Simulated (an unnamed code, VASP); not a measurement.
# Cross-check of TaSi53N72 (Ta_Si) between VASP and the unnamed code

Aim: how closely do two programs agree when they are given the same cell, functional and k mesh? The cell is taken from a series of runs on this material, whose earlier steps may have relaxed, scaled, displaced or heated it; both programs get it as it stands.

Program: the unnamed code. Level of theory: plane waves, with VASP 6.6.1 beside it; PBEsol. Results are calculated unless marked as measured.

## 1. The starting structure

The cell holds 126 atoms: 53 Si, 72 N and 1 Ta. Its edges and angles: a = 13.206 Å, b = 13.206 Å, c = 8.731 Å, α = 90.0°, β = 90.0°, γ = 120.0°. It derives from Si3N4 (Si3N4 (P6_3/m)). Nearest the centre at fractional (0.353, 0.473, 0.583): Ta126 at 0.25 Å, N84 at 1.77 Å, N79 at 1.97 Å, N88 at 2.01 Å, N112 at 2.01 Å, N100 at 2.93 Å, Si2 at 2.98 Å, Si37 at 2.98 Å.

## 2. The unnamed code: single point, PBEsol

The unnamed code runs on its PAW soft_1 files.

A single point takes one fixed geometry, so differences don't come from the geometry; what else differs is listed under the comparison.

input.yaml

```yaml
crystal:
  checkpoint: "../q0_M1.relax.run"
  host: checkpoint
basis:
  ecutwfc: 420
  xc_grid: 2
hamiltonian:
  xc: pbesol
  pseudopotentials: { kind: paw, paw: { folder: soft_1 }, xc_functional: pbe }
kpoints:
  mp_grid: { grid: [2, 2, 2], shift: [0.5, 0.5, 0.5] }
magnetization:
  spin_polarized: true
  initial_magnetization: 1
  spin_locking: { lock_magnetization: hard }
scf:
  occupations: { method: fermi_dirac, width: 0.01 }
  max_iter: 60
output:
  forces: true
  eigenvalues: true
  charged_corrections:
    epsilon: [4.29, 4.29, 4.37]
    static_epsilon: [8.29, 8.29, 8.25]
    defect_position: [0.352834, 0.473222, 0.583333]
  eigenstates: { localisation: true }
  populations: true
  efg: {}
checkpoint:
  read: "../q0_M1.relax.run"
  write: "../q0_M1.point.run"
  compress: false
  write_wavefunctions: false
  write_every: 100000
```

Command:

```console
$ dft run input.yaml --threads 4 --pin off --max-ram 15073MiB --backend cpu --events-out ev --progress --plain --runs-dir out
```

Numbers of over 12 decimals in the logs are rounded to 6 here.

The program printed:

```text
crystal.checkpoint: the structure is that of <dir>, a `relax` run, at its step 8: its result, under pbesol at a charge of 0 e; 126 atoms read, 0 with a starting moment; crystal.structure_sha256 for this input is
Ta: output.efg is read without spin–orbit coupling, which moves field gradients at and beside such atoms by some per cent and up to a factor of two; PAW files take it under magnetization.noncollinear and magnetization.spin_orbit
Engine: dft, aarch64-unknown-linux-gnu
Pseudopotentials: kind: paw
Pseudopotential: Si, paw, valence charge 4, recommended cutoff 420 eV (normal), soft_1/Si.paw
Pseudopotential: N, paw, valence charge 5, recommended cutoff 420 eV (normal), soft_1/N.paw
Pseudopotential: Ta, paw, valence charge 13, recommended cutoff 420 eV (normal), soft_1/Ta.paw
Functional definition: PBEsol
  exchange = pbesol_x
  correlation = pbesol_c
Crystal: 126 atoms, lattice volume = 1318.628 Å³
Basis set: ecut = 420 eV, 25805 PW (Γ), exchange–correlation on 180×180×120 points (8 copies of the dense FFT grid, shifted against one another)
Bands: 419, of which v1, the nominal top of the filled ones, is band 293 counted from 1 (292 counted from 0)
Symmetry: 1 space group operations
Space group: P1 (ITA 1), of the structure as read, at distance tolerance 1.1e-4 Å
Magnetic group: BNS 1.1 (UNI 1), of the structure as read, at distance tolerance 1.1e-4 Å
k-points: 4 of 8 (time reversal used)
Non-local potential: Si, projectors of the file, l = 0: 2, l = 1: 2, l = 2: 1
Non-local potential: N, projectors of the file, l = 0: 2, l = 1: 2, l = 2: 1
Non-local potential: Ta, projectors of the file, l = 0: 3, l = 1: 2, l = 2: 2, l = 3: 1
PAW form: soft (Blöchl's): semilocal exchange-correlation on the pseudo side does not see the compensation charge
PAW frozen core: Si, regenerated for the run's functional, and the local potential with it (the file was generated under x = pbe(κ = 0.804, μ = 0.219515), c = pbe(β = 0.066725))
PAW frozen core: N, regenerated for the run's functional, and the local potential with it (the file was generated under x = pbe(κ = 0.804, μ = 0.219515), c = pbe(β = 0.066725))
PAW frozen core: Ta, regenerated for the run's functional, and the local potential with it (the file was generated under x = pbe(κ = 0.804, μ = 0.219515), c = pbe(β = 0.066725))
PAW one-centre angular grid: Si, 110 points (default); XC on 64 Gauss nodes
PAW one-centre angular grid: N, 110 points (default); XC on 64 Gauss nodes
PAW one-centre angular grid: Ta, 590 points (default); XC on 64 Gauss nodes
Initial density: read from a saved state, or passed on in memory by an earlier SCF of this step, an earlier step, the calling program or the single point that the run made first
Starting moments: Σ|m| = 1 μB on 126 of 126 sites; this step starts from the density that it was given
Initial wavefunctions: pseudopotential atomic-orbital guess — the wavefunctions supplied were not used: k-point sampling differs
Functional: x = pbesol(κ = 0.804, μ = 0.123457), c = pbesol(β = 0.046)
iter 1 solved again at ethr=1.49e-7 eV; its pass at ethr=3.10e-3 eV (dr2=8.71e-4 eV) is discarded
SCF iter   1: F=—  HF=-70147.225239 eV  |F-HF|=—  |Δ(HF+E_count)|=         —  Δρ=1.97e-5 (↑1.97e-5 ↓1.49e-5)  dr2=8.72e-6  dr2_m=6.03e-7  M=1.000 μB ∫|m|=1.081 μB  β_m=0.30  ethr=1.49e-7  ⟨swp⟩=7.0  Hψ=29823  notcnv=0
preconditioner: auto → Resta (q_TF=auto, 2.383 Å⁻¹)  ε∞=4.0  [insulator: Δε(μ)=0.701 eV  Ē_g=14.073 eV  σ=0.010 eV  W_gap=1.00  n_scr=282 (ndim 8)  ℏωp=24.6 eV  f_vac=0.035  D(μ)=0.00/eV (n_scr^D=0)  ε∞_Penn≈4.0]
spin=Collinear: Resta preconditioning applied to the charge; magnetization (m = ρ↑ − ρ↓) channel mixes plain (no charge-response kernel on spin).
SCF iter   2: F=—  HF=-70147.224741 eV  |F-HF|=—  |Δ(HF+E_count)|=   4.99e-4  Δρ=1.36e-5 (↑1.36e-5 ↓1.00e-5)  dr2=3.69e-6  dr2_m=3.36e-7  M=1.000 μB ∫|m|=1.081 μB  β_m=0.57  ethr=1.49e-9  ⟨swp⟩=2.2  Hψ=4989  notcnv=0
SCF iter   3: F=—  HF=-70147.224741 eV  |F-HF|=—  |Δ(HF+E_count)|=   5.69e-7  Δρ=2.97e-6 (↑2.97e-6 ↓2.14e-6)  dr2=2.51e-7  dr2_m=2.43e-8  M=1.000 μB ∫|m|=1.081 μB  β_m=0.62  ethr=6.31e-10  ⟨swp⟩=2.5  Hψ=5678  notcnv=0
SCF iter   4: F=—  HF=-70147.224741 eV  |F-HF|=—  |Δ(HF+E_count)|=   9.79e-8  Δρ=7.32e-7 (↑7.09e-7 ↓7.32e-7)  dr2=3.49e-8  dr2_m=9.62e-10  M=1.000 μB ∫|m|=1.081 μB  β_m=0.81  ethr=1.71e-11  ⟨swp⟩=10.1  Hψ=12477  notcnv=0
SCF iter   5: F=-70147.224741 eV  HF=-70147.224741 eV  |F-HF|=1.06e-9  |Δ(HF+E_count)|=   3.11e-8  Δρ=3.77e-7 (↑3.77e-7 ↓3.68e-7)  dr2=9.51e-9  dr2_m=4.00e-11  M=1.000 μB ∫|m|=1.081 μB  ethr=5.96e-12  ⟨swp⟩=3.0  Hψ=7472  notcnv=0
SCF 1 converged in 5 iterations: F = -70147.224741 eV  dr2 = 9.51e-9
  greatest PAW one-centre occupation: 0.999 electrons in one spin orbital (limit 2), on the Ta atom at site 43 (counted from 0), in its partial waves of l = 0
[...]
k-point 3 ↓: bands = [... 289 lower, 7.8518, 8.1027, 8.1325, 11.7361, 11.7877, 12.2794, 12.7999, 12.8764, ... 122 higher]
--- Löwdin populations: 126 sites ---
  site symbol       q [e]    m [muB]
     0     Si      2.6435     0.0002
     1     Si      2.6688     0.0183
     2     Si      2.6410     0.0002
     3     Si      2.6453     0.0001
     4     Si      2.6317     0.0006
     5     Si      2.6423     0.0002
     6     Si      2.6435     0.0012
     7     Si      2.6423     0.0000
     8     Si      2.6429     0.0003
     9     Si      2.6459     0.0002
    10     Si      2.6439     0.0007
    11     Si      2.6437     0.0002
    12     Si      2.6428     0.0006
    13     Si      2.6467     0.0010
    14     Si      2.6422     0.0001
    15     Si      2.6445     0.0002
    16     Si      2.6440     0.0006
    17     Si      2.6425     0.0000
    18      N      5.9115     0.0002
    19      N      5.9054    -0.0002
    20      N      5.9118     0.0002
    21      N      5.9124     0.0004
    22      N      5.9106     0.0000
    23      N      5.9089    -0.0001
[...]
118      N      5.9067     0.0079
   119      N      5.9026     0.0002
   120      N      5.9005     0.0008
   121      N      5.9016     0.0001
   122      N      5.8987    -0.0001
   123      N      5.9005     0.0001
   124      N      5.9006     0.0004
   125      N      5.9032     0.0000
  spilling = 0.013849 (of n_electrons = 585.000000)
```

It took 7.7 min on 4 threads of Arm Neoverse V1, shared host; peak memory 10 GiB.

## 3. VASP: single point, PBEsol

The same cell, functional, mesh and smearing now go to VASP, with its own data sets.

Lines of VASP's logs that name or quote its potential files are left out.

INCAR

```
SYSTEM = TaSi53N72
PREC = Accurate
ENCUT = 520
EDIFF = 1E-06
NELM = 200
ISMEAR = -1
SIGMA = 0.01
LREAL = Auto
ALGO = Normal
GGA = PS
NBANDS = 384
ISPIN = 2
MAGMOM = 0 0.01 0 0 0 0 0 0 0 0 0 0 0 0 0 0 0 -0 0 0 0 0 0 0 0 0 0 0 0 0 0 0 0 0 0 0 0.01 0 0 0 0 0 0 0 0 0 0 0 0 0 0 0 0 0 -0 0 0 0 -0 0 0 0 0 0 -0 0 0 -0 0 0 0 -0 0 0 0 0 0 -0 0 0 0 0 0 0.02 0 0 -0 0 0 0 0 -0 -0 0.01 0 0 0 -0 -0 -0 0 0 -0 0 0 0 0 0 0 0 -0 0 0 0 0 -0 0 0 0 0 0 -0 0 0 0 0.24
LASPH = .TRUE.
LMAXMIX = 4
LORBIT = 11
LWAVE = .FALSE.
LCHARG = .FALSE.
ISIF = 2
ISYM = 0
NUPDOWN = 1
GGA_COMPAT = .FALSE.
KPAR = 4
```

POSCAR

```
TaSi53N72
1.0
   11.4366858822      6.6029736727      0.0000000000
  -11.4366858822      6.6029736727      0.0000000000
    0.0000000000      0.0000000000      8.7307673276
Si N Ta
53 72 1
Direct
    0.0192171941      0.8053795017      0.2492272228
    0.3507813696      0.4727665356      0.2420059899
[... 7 atom lines left out ...]
    0.1930341437      0.2119181491      0.2503922841
[... 3 atom lines left out ...]
    0.4545065606      0.3140471407      0.2499339089
[... 7 atom lines left out ...]
    0.5520007738      0.6919459590      0.4140498231
[... 1 atom line left out ...]
    0.1394723515      0.4541899682      0.4171288775
[... 2 atom lines left out ...]
    0.1883867785      0.2040557091      0.5833924330
    0.5269820860      0.8810618377      0.5834057117
[... 1 atom line left out ...]
    0.1196267854      0.6461994079      0.5834032496
    0.4551622469      0.3074498384      0.5833754527
[... 2 atom lines left out ...]
    0.6458669855      0.5286251361      0.4159987300
    0.9803197459      0.1936518712      0.4164704125
[... 1 atom line left out ...]
    0.3507770360      0.4727781144      0.9248024018
[... 2 atom lines left out ...]
    0.5520117974      0.6919607878      0.7527466359
[... 1 atom line left out ...]
    0.1394535341      0.4541831229      0.7496761569
[... 2 atom lines left out ...]
    0.1930316851      0.2119205778      0.9163926947
[... 3 atom lines left out ...]
    0.4544943477      0.3140404753      0.9168358968
[... 2 atom lines left out ...]
    0.6458673180      0.5286219727      0.7507525098
    0.9803153224      0.1936455325      0.7502988774
[... 1 atom line left out ...]
    0.3331882344      0.3332535095      0.2501101172
[... 4 atom lines left out ...]
    0.2113305217      0.4549444635      0.2492051072
[... 3 atom lines left out ...]
    0.4231655632      0.5497431719      0.0834038166
[... 5 atom lines left out ...]
    0.5504667001      0.7642169964      0.2480931964
[... 5 atom lines left out ...]
    0.5761048848      0.4538540599      0.2498362794
[... 2 atom lines left out ...]
    0.3304081129      0.3144852741      0.5833902393
[... 1 atom line left out ...]
    0.9998774463      0.3333260317      0.4164068346
[... 1 atom line left out ...]
    0.6702422356      0.6696038351      0.4171665814
    0.2130612967      0.4603488808      0.5834105744
[... 3 atom lines left out ...]
    0.4328537789      0.5557313549      0.3893520647
[... 1 atom line left out ...]
    0.1219212630      0.5762008964      0.4159150906
    0.4620698351      0.2432632769      0.4144506895
[... 1 atom line left out ...]
    0.2032128425      0.0811325038      0.5833857343
    0.5430148298      0.7579206284      0.5833987561
[... 1 atom line left out ...]
    0.1186220673      0.2077759153      0.4167019770
[... 3 atom lines left out ...]
    0.5658489219      0.4570340112      0.5833707851
[... 2 atom lines left out ...]
    0.3331826607      0.3332660945      0.9166833086
[... 1 atom line left out ...]
    0.9998665365      0.3333144107      0.7503341412
[... 1 atom line left out ...]
    0.6702365845      0.6695983919      0.7495856561
    0.2113219281      0.4549436769      0.9175905906
[... 3 atom lines left out ...]
    0.4328507663      0.5557747729      0.7774834103
[... 1 atom line left out ...]
    0.1218968427      0.5761864655      0.7508905560
    0.4620560689      0.2432613752      0.7523052252
[... 2 atom lines left out ...]
    0.5505186786      0.7642485949      0.9187089280
[... 1 atom line left out ...]
    0.1186165278      0.2077695241      0.7500811605
[... 3 atom lines left out ...]
    0.5761039419      0.4538376742      0.9169109425
[... 1 atom line left out ...]
    0.3744140762      0.4795548688      0.5834229471
```

KPOINTS

```
Points of the shifted mesh
8
Reciprocal
 0.2500000000  0.2500000000  0.2500000000 1
 0.2500000000  0.2500000000  0.7500000000 1
 0.2500000000  0.7500000000  0.2500000000 1
 0.2500000000  0.7500000000  0.7500000000 1
 0.7500000000  0.2500000000  0.2500000000 1
 0.7500000000  0.2500000000  0.7500000000 1
 0.7500000000  0.7500000000  0.2500000000 1
 0.7500000000  0.7500000000  0.7500000000 1
```

The projector-augmented-wave data sets are Si, N and Ta_pv (PBE family, release 64).

Command:

```console
$ mpirun -np 16 vasp_std
```

The program printed:

```text
[banner, memory and clock lines left out]
running   16 mpi-ranks, on    1 nodes
[...]
|                                                                             |
|           W    W    AA    RRRRR   N    N  II  N    N   GGGG   !!!           |
|           W    W   A  A   R    R  NN   N  II  NN   N  G    G  !!!           |
|           W    W  A    A  R    R  N N  N  II  N N  N  G       !!!           |
|           W WW W  AAAAAA  RRRRR   N  N N  II  N  N N  G  GGG   !            |
|           WW  WW  A    A  R   R   N   NN  II  N   NN  G    G                |
|           W    W  A    A  R    R  N    N  II  N    N   GGGG   !!!           |
|                                                                             |
|     For optimal performance we recommend to set                             |
|       NCORE = 2 up to number-of-cores-per-socket                            |
|     NCORE specifies how many cores store one orbital (NPAR=cpu/NCORE).      |
|     This setting can greatly improve the performance of VASP for DFT.       |
[...]
|                                                                             |
|     You enforced a specific xc type in the INCAR file but a different       |
|     [... a line on the potential file left out ...]
|     I HOPE YOU KNOW WHAT YOU ARE DOING!                                     |
|                                                                             |

 LDA part: xc-table for (Slater+PW92), standard interpolation
 POSCAR, INCAR and KPOINTS ok, starting setup
[...]
entering main loop
       N       E                     dE             d eps       ncg     rms          rms(c)
DAV:   1     0.284246126340E+04    0.28425E+04   -0.28942E+05 12512   0.141E+03
DAV:   2    -0.951669832695E+03   -0.37941E+04   -0.36460E+04 15008   0.306E+02
DAV:   3    -0.122619155912E+04   -0.27452E+03   -0.27221E+03 14848   0.845E+01
DAV:   4    -0.123258257423E+04   -0.63910E+01   -0.63610E+01 15472   0.131E+01
[...]
DAV:  17    -0.108718101712E+04   -0.12900E-04   -0.13517E-05 13408   0.526E-03    0.463E-03
DAV:  18    -0.108718101815E+04   -0.10331E-05   -0.21782E-06 10480   0.242E-03    0.238E-03
DAV:  19    -0.108718101807E+04    0.86278E-07   -0.49768E-07  9520   0.115E-03
   1 F= -.10871810E+04 E0= -.10871810E+04  d E =-.730653E-11  mag=     1.0000
```

Parts of OUTCAR (step 3):

```text
 magnetization (x)
# of ion       s       p       d       tot
------------------------------------------
    1        0.000   0.000   0.000   0.000
    2        0.006   0.009   0.000   0.014
    3        0.000   0.000   0.000   0.000
    4        0.000   0.000   0.000   0.000
    5        0.000   0.000   0.000   0.000
    6        0.000   0.000   0.000   0.000
[...]
124        0.000   0.000   0.000   0.000
  125        0.000   0.000   0.000   0.000
  126        0.007   0.007   0.503   0.517
--------------------------------------------------
tot          0.044   0.094   0.503   0.641
```

The run ends at a pressure of 2.17 GPa, with forces up to 0.093 eV/Å.

## 4. Differences

Known differences besides the potentials themselves: VASP starts from the moments at which the unnamed code ended; the data sets hold 585 valence electrons in the unnamed code (on its PAW soft_1 files) and 583 in VASP; the cutoff is 420 eV in the unnamed code and 520 eV in VASP (PREC = Accurate, projectors in real space); the unnamed code makes its cores anew for this functional, VASP keeps those of its PBE data sets; site moments are counted in spheres of each program's own size. Total energies have different zeros and are not compared.

The two programs side by side:

| quantity | unnamed code | VASP | difference |
| --- | --- | --- | --- |
| total moment, fixed by the input (μB) | 1.00 | 1.00 | 0.00 |
| moment on Ta126 (μB) | 0.24 | 0.52 | -0.28 |

The largest component of a force difference here is 76 meV/Å. The total moments and the pattern agree; the site moments differ because the programs count them in spheres of different size.

## 5. Summary of results

| Item | Value |
| --- | --- |
| difference in moment on Ta126 (single point, PBEsol) | -0.28 μB |
| r.m.s. force difference (single point, PBEsol) | 8.2 meV/Å |

**Reading.** The r.m.s. force difference is 8.2 meV/Å (single point, PBEsol), within the 12 meV/Å picked in this series as the mark of a large difference. The data sets hold unlike numbers of valence electrons (585 in the unnamed code and 583 in VASP), so part of the differences may come from the potentials. How closely two codes agree says nothing of how well the functional describes the real material.

[Lines on the potential files, build, host, timing and source positions are cut from VASP's logs without a mark.]

[Logs are printed without paths, hosts, clocks, repeated set-up lines and the standing remarks that a program may print on its own settings, such as how far it seeks lower states.]

[Hosts, paths, dates, database ids (printed as entryN), source tags and the programs' standing remarks are cut or masked in the printed files.]

[VASP runs that did not converge can be left out without a line of their own.]
